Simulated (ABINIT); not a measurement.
# ZnGeAs2 (P-4m2) in ABINIT: single point with PBEsol

Aim: the single point of ZnGeAs2 with PBEsol.

Everything below comes from runs of ABINIT 10.8.3 (patched build). Logs are shortened: lines on timing, memory, paths and dates and some standing lists are left out, and cuts for length are marked. The log counts tension as positive stress, the text compression.

## 1. The crystal as given

Symmetry: P-4m2, No. 115, tetragonal system. Conventional cell: a = 4.046 Å, b = 4.046 Å, c = 5.752 Å, α = 90.00°, β = 90.00°, γ = 90.00°. As (site symmetry 2mm) has 2 Zn at 2.46 Å and 2 Ge at 2.51 Å as nearest neighbours. Ge (site symmetry -4m2) has 4 As at 2.51 Å as nearest neighbours. Zn (site symmetry -4m2) has 4 As at 2.46 Å as nearest neighbours.

Measurements of this composition are mostly on another form, of space group No. 122.

## 2. Single point, PBEsol

run.abi

```
# Pseudopotentials
pp_dirpath "./"
pseudos "As.upf, Ge.upf, Zn.upf"

# Structure
acell 3*1.0 Angstrom
rprim
     4.0455380000     0.0000000000     0.0000000000
     0.0000000000     4.0455380000     0.0000000000
     0.0000000000     0.0000000000     5.7516540000
ntypat 3
znucl 33 32 30
natom 4
typat 1 1 2 3
xcart
     0.0000000000     2.0227690000     1.3947818467
     2.0227690000     0.0000000000     4.3568721533
     0.0000000000     0.0000000000     2.8758270000
     2.0227690000     2.0227690000     0.0000000000 Angstrom

# Plane-wave basis
ecut 1034.032677 eV

# k points
kptopt 1
ngkpt 5 5 4
nshiftk 1
shiftk 0.0 0.0 0.0

# Exchange and correlation
ixc -116133

# Bands and occupations
nband 39
occopt 3
tsmear 0.00183747

# SCF cycle
nstep 100
tolvrs 1.0e-10

# Output
iomode 3
prtwf 0
prtden 0
prteig 0
prtebands 0
enunit 1
prtvol 2
```

Potentials or basis: PseudoDojo NC SR PBEsol v0.4.1 standard.

The run is started by

```sh
> abinit run.abi > log 2>&1
```

run.abo:

```text
.Version 10.8.3 of ABINIT
 Symmetries : space group P-4 m 2 (#115); Bravais tP (primitive tetrag.)
================================================================================
 Values of the parameters that define the memory need of the present run
     intxc =       0    ionmov =       0      iscf =       7    lmnmax =       6
     lnmax =       6     mgfft =      64  mpssoang =       3    mqgrid =    3017
     natom =       4  nloc_mem =       1    nspden =       1   nspinor =       1
    nsppol =       1      nsym =       8    n1xccc =    2501    ntypat =       3
    occopt =       3   xclevel =       2
       mpw =        7132          nfft =      129600          nkpt =          18
================================================================================
================================================================================

--------------------------------------------------------------------------------
------------- Echo of variables that govern the present computation ------------
--------------------------------------------------------------------------------
 -outvars: echo values of preprocessed input variables --------
            acell      1.8897261259E+00  1.8897261259E+00  1.8897261259E+00 Bohr
              amu      7.49215900E+01  7.26100000E+01  6.53900000E+01
             ecut      3.80000000E+01 Hartree
           enunit           1
              ixc     -116133
         kptrlatt        5    0    0      0    5    0      0    0    4
          kptrlen      3.82247943E+01
            natom           4
            nband          39
            ngfft          45      45      64
             nkpt          18
            nstep         100
             nsym           8
           ntypat           3
           occopt           3
           prtden           0
        prtebands           0
           prteig           0
           prtvol           2
            prtwf           0
            rprim      4.0455380000E+00  0.0000000000E+00  0.0000000000E+00
                       0.0000000000E+00  4.0455380000E+00  0.0000000000E+00
                       0.0000000000E+00  0.0000000000E+00  5.7516540000E+00
          spgroup         115
           tolvrs      1.00000000E-10
           tsmear      1.83747000E-03 Hartree
            typat      1  1  2  3
           xangst      0.0000000000E+00  2.0227690000E+00  1.3947818467E+00
                       2.0227690000E+00  0.0000000000E+00  4.3568721533E+00
                       0.0000000000E+00  0.0000000000E+00  2.8758270000E+00
                       2.0227690000E+00  2.0227690000E+00  0.0000000000E+00
            xcart      0.0000000000E+00  3.8224794260E+00  2.6357556957E+00
                       3.8224794260E+00  0.0000000000E+00  8.2332951353E+00
                       0.0000000000E+00  0.0000000000E+00  5.4345254155E+00
                       3.8224794260E+00  3.8224794260E+00  0.0000000000E+00
             xred      0.0000000000E+00  5.0000000000E-01  2.4250100001E-01
                       5.0000000000E-01  0.0000000000E+00  7.5749899999E-01
                       0.0000000000E+00  0.0000000000E+00  5.0000000000E-01
                       5.0000000000E-01  5.0000000000E-01  0.0000000000E+00
            znucl       33.00000   32.00000   30.00000

================================================================================

 chkinp: Checking input parameters for consistency.

================================================================================
== DATASET  1 ==================================================================

--- !DatasetInfo
iteration_state: {dtset: 1, }
dimensions: {natom: 4, nkpt: 18, mband: 39, nsppol: 1, nspinor: 1, nspden: 1, mpw: 7132, }
cutoff_energies: {ecut:  38.0, pawecutdg:  -1.0, }
electrons: {nelect:   6.40000000E+01, charge:   0.00000000E+00, occopt:   3.00000000E+00, tsmear:   1.83747000E-03, }
meta: {optdriver: 0, ionmov: 0, optcell: 0, iscf: 7, paral_kgb: 0, }
...

 Real(R)+Recip(G) space primitive vectors, cartesian coordinates (Bohr,Bohr^-1):
 R(1)=  7.6449589  0.0000000  0.0000000  G(1)=  0.1308052  0.0000000  0.0000000
 R(2)=  0.0000000  7.6449589  0.0000000  G(2)=  0.0000000  0.1308052  0.0000000
[... 211 lines left out ...]
 reduced coordinates (array xred) for    4 atoms
       0.000000000000      0.500000000000      0.242501000008
       0.500000000000      0.000000000000      0.757498999992
       0.000000000000      0.000000000000      0.500000000000
       0.500000000000      0.500000000000      0.000000000000
 rms dE/dt=  2.6777E-03; max dE/dt=  6.5589E-03; dE/dt below (all hartree)
    1       0.000000000000      0.000000000000      0.006558896238
    2       0.000000000000      0.000000000000     -0.006558896238
    3       0.000000000000      0.000000000000      0.000000000000
    4       0.000000000000      0.000000000000      0.000000000000

 cartesian coordinates (angstrom) at end:
    1      0.00000000000000     2.02276900000000     1.39478184670000
    2      2.02276900000000     0.00000000000000     4.35687215330000
    3      0.00000000000000     0.00000000000000     2.87582700000000
    4      2.02276900000000     2.02276900000000     0.00000000000000

 cartesian forces (hartree/bohr) at end:
    1     -0.00000000000000    -0.00000000000000    -0.00060344701117
    2     -0.00000000000000    -0.00000000000000     0.00060344701117
    3     -0.00000000000000    -0.00000000000000    -0.00000000000000
    4     -0.00000000000000    -0.00000000000000    -0.00000000000000
 frms,max,avg= 2.4635621E-04 6.0344701E-04   0.000E+00  0.000E+00  0.000E+00 h/b

 cartesian forces (eV/Angstrom) at end:
    1     -0.00000000000000    -0.00000000000000    -0.03103049294801
    2     -0.00000000000000    -0.00000000000000     0.03103049294801
    3     -0.00000000000000    -0.00000000000000    -0.00000000000000
    4     -0.00000000000000    -0.00000000000000    -0.00000000000000
 frms,max,avg= 1.2668146E-02 3.1030493E-02   0.000E+00  0.000E+00  0.000E+00 e/A
 length scales=  1.889726125908  1.889726125908  1.889726125908 bohr
              =  1.000000000000  1.000000000000  1.000000000000 angstroms
 Fermi (or HOMO) energy (eV) =   3.71141   Average Vxc (eV)= -10.02995
 Eigenvalues (   eV  ) for nkpt=  18  k points:
 kpt#   1, nband= 39, wtk=  0.01000, kpt=  0.0000  0.0000  0.0000 (reduced coord)
-121.84353  -76.16223  -76.16223  -76.13732  -31.81896  -31.81884  -31.81623  -31.81623
 -31.72872  -31.72810  -31.69741  -31.69741  -31.67679  -31.67644  -21.31683  -21.31683
 -21.31370  -21.30935  -21.28884   -9.20916   -6.96098   -3.78256   -3.24301   -3.24301
  -3.13272   -3.05876   -2.93603    0.74726    0.74726    3.10310    3.52948    3.78952
   3.78952    4.63575    5.91929    6.88913    6.88913    7.51005   10.80870
 kpt#   2, nband= 39, wtk=  0.04000, kpt=  0.2000  0.0000  0.0000 (reduced coord)
-121.84353  -76.16225  -76.16225  -76.13734  -31.81897  -31.81848  -31.81652  -31.81630
 -31.72903  -31.72827  -31.69772  -31.69748  -31.67667  -31.67621  -21.31874  -21.31675
 -21.31159  -21.30854  -21.28932   -8.94909   -6.96768   -3.81057   -3.23824   -3.21091
  -3.09947   -3.07899   -2.94872   -0.18460    0.98179    1.44674    2.60177    3.65421
   4.34436    6.05066    7.04525    7.11003    7.11497    8.76002   11.80503
 kpt#   3, nband= 39, wtk=  0.04000, kpt=  0.4000  0.0000  0.0000 (reduced coord)
-121.84353  -76.16225  -76.16224  -76.13733  -31.81875  -31.81766  -31.81663  -31.81632
 -31.72892  -31.72875  -31.69786  -31.69751  -31.67635  -31.67546  -21.32089  -21.31661
 -21.31058  -21.30572  -21.29009   -8.30119   -7.22665   -4.07793   -3.24354   -3.23034
  -3.11051   -3.04186   -2.63088   -0.50389   -0.16205    0.94895    1.49333    3.26180
[... 76 lines left out ...]
 -21.30886  -21.30843  -21.28980   -8.34019   -7.52515   -3.82846   -3.22952   -3.22645
  -3.10558   -3.08781   -2.42113   -0.80009    0.45727    0.78104    2.51078    2.68808
   5.59121    6.19537    7.27315    8.00554    9.13322    9.27542    9.29360
 kpt#  17, nband= 39, wtk=  0.08000, kpt=  0.4000  0.2000  0.5000 (reduced coord)
-121.84353  -76.16226  -76.16225  -76.13735  -31.81854  -31.81779  -31.81666  -31.81646
 -31.72893  -31.72881  -31.69794  -31.69760  -31.67616  -31.67554  -21.32082  -21.31839
 -21.30851  -21.30493  -21.29061   -7.85306   -7.23911   -4.29816   -3.22717   -3.16562
  -3.13052   -3.03766   -2.92313   -1.56024    0.07010    1.15516    2.14082    2.39082
   5.06402    6.27333    7.34590    8.15858    8.66696    9.61844   10.57655
 kpt#  18, nband= 39, wtk=  0.04000, kpt=  0.4000  0.4000  0.5000 (reduced coord)
-121.84353  -76.16226  -76.16223  -76.13737  -31.81775  -31.81769  -31.81674  -31.81673
 -31.72886  -31.72883  -31.69821  -31.69772  -31.67542  -31.67538  -21.32069  -21.32058
 -21.30721  -21.30227  -21.29145   -7.24689   -7.00445   -4.85320   -3.23183   -3.18628
  -3.06854   -2.97950   -2.92985   -1.24794   -0.44146    0.11725    0.99160    1.38908
   6.13596    6.87511    7.78633    8.85013    8.91450    9.24731   10.09017
 Total charge density [el/Bohr^3]
)     Maximum=    4.3863E+00  at reduced coord.    0.5333    0.5556    0.9844
)Next maximum=    4.3863E+00  at reduced coord.    0.4667    0.5556    0.9844
)     Minimum=    1.0361E-04  at reduced coord.    0.0000    0.0000    0.5000
)Next minimum=    2.2553E-03  at reduced coord.    0.4889    0.0000    0.2500
   Integrated=    6.4000E+01

--- !EnergyTerms
iteration_state     : {dtset: 1, }
comment             : Components of total free energy in Hartree
kinetic             :  3.11457365540306E+02
hartree             :  1.86634687736678E+02
xc                  : -9.08055222490136E+01
Ewald energy        : -2.56557069602843E+02
psp_core            :  1.15884867505365E+01
local_psp           : -4.72678907545477E+02
non_local_psp       : -1.99635074898060E+02
internal            : -5.09996034267875E+02
'-kT*entropy'       : -2.20120596895936E-04
total_energy        : -5.09996254388472E+02
total_energy_eV     : -1.38777050621683E+04
band_energy         : -5.91063786413544E+01
...

 Cartesian components of stress tensor (hartree/bohr^3)
  sigma(1 1)=  1.28827991E-04  sigma(3 2)=  0.00000000E+00
  sigma(2 2)=  1.28827991E-04  sigma(3 1)=  0.00000000E+00
  sigma(3 3)=  1.46043583E-04  sigma(2 1)=  0.00000000E+00

-Cartesian components of stress tensor (GPa)         [Pressure= -3.9591E+00 GPa]
- sigma(1 1)=  3.79025035E+00  sigma(3 2)=  0.00000000E+00
- sigma(2 2)=  3.79025035E+00  sigma(3 1)=  0.00000000E+00
- sigma(3 3)=  4.29675056E+00  sigma(2 1)=  0.00000000E+00

== END DATASET(S) ==============================================================
================================================================================

 -outvars: echo values of variables after computation  --------
            acell      1.8897261259E+00  1.8897261259E+00  1.8897261259E+00 Bohr
           etotal     -5.0999625439E+02
            fcart     -0.0000000000E+00 -0.0000000000E+00 -6.0344701117E-04
                      -0.0000000000E+00 -0.0000000000E+00  6.0344701117E-04
                      -0.0000000000E+00 -0.0000000000E+00 -8.1315162936E-20
                      -0.0000000000E+00 -0.0000000000E+00 -8.1315162936E-20
            rprim      4.0455380000E+00  0.0000000000E+00  0.0000000000E+00
                       0.0000000000E+00  4.0455380000E+00  0.0000000000E+00
                       0.0000000000E+00  0.0000000000E+00  5.7516540000E+00
           strten      1.2882799080E-04  1.2882799080E-04  1.4604358323E-04
                       0.0000000000E+00  0.0000000000E+00  0.0000000000E+00
           xangst      0.0000000000E+00  2.0227690000E+00  1.3947818467E+00
                       2.0227690000E+00  0.0000000000E+00  4.3568721533E+00
                       0.0000000000E+00  0.0000000000E+00  2.8758270000E+00
                       2.0227690000E+00  2.0227690000E+00  0.0000000000E+00
             xred      0.0000000000E+00  5.0000000000E-01  2.4250100001E-01
                       5.0000000000E-01  0.0000000000E+00  7.5749899999E-01
                       0.0000000000E+00  0.0000000000E+00  5.0000000000E-01
                       5.0000000000E-01  5.0000000000E-01  0.0000000000E+00
 Calculation completed.
```

Run time: 9.3 min. Hardware: 1 thread of Intel Xeon at 2.70GHz, shared host; peak memory 0.16 GiB.

Results:

- Free energy: -13877.7051 eV
- Pressure: -4.0 GPa
- Largest force: 0.031 eV/Å
- Band gap on the k mesh: none (metal or under the smearing width)
- Valence electrons inside the program's atomic spheres: As 12.33; Ge 11.48; Zn 18.15

Forces on the atoms (eV/Å):
```
As   0.000  0.000 -0.031
As   0.000  0.000  0.031
Ge   0.000  0.000  0.000
Zn   0.000  0.000  0.000
```

Stress tensor (GPa, compression positive):
```
-3.79  0.00  0.00
 0.00 -3.79  0.00
 0.00  0.00 -4.30
```
